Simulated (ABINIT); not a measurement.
ZrO2: single point with r2SCAN

The system is ZrO2.

```xyz
3
Lattice="0.0000 2.5451 2.5451 2.5451 0.0000 2.5451 2.5451 2.5451 0.0000" Properties=species:S:1:pos:R:3 pbc="T T T"
Zr    0.0000    0.0000    0.0000
O     3.8176    3.8176    3.8176
O     1.2725    1.2725    1.2725
```

Measurements of this composition are mostly on another form, of space group No. 14.

```yaml
Program: ABINIT 10.8.3 (patched build)
Task: single point
Functional: r2SCAN
Potentials_or_basis: unnamed-code NC r2SCAN
Cutoff: 1524 eV
k_mesh: 9 × 9 × 9
Occupations: fermi-dirac, width 0.05 eV
Spin: no spin polarisation
```

- Pressure: -0.3 GPa
- Band gap on the k mesh: 3.93 eV, indirect (least direct gap 4.43 eV)
- Valence electrons inside the program's atomic spheres: Zr 8.19; O 6.37

Levels at points of the mesh, in eV from the valence-band top:
```csv
k point,band 9,band 10,band 11,band 12,band 13,band 14,band 15,band 16
"(0.00, 0.00, 0.00)",-5.26,-0.50,-0.50,-0.50,3.93,3.93,7.24,10.02
```

It took 2 min on 4 MPI ranks on AMD EPYC 9R45 96-Core Processor (Zen 5), on a shared host, peak memory 0.92 GiB a rank.

Caveat: an odd mesh through Γ misses points on the zone boundary, where band edges often lie.
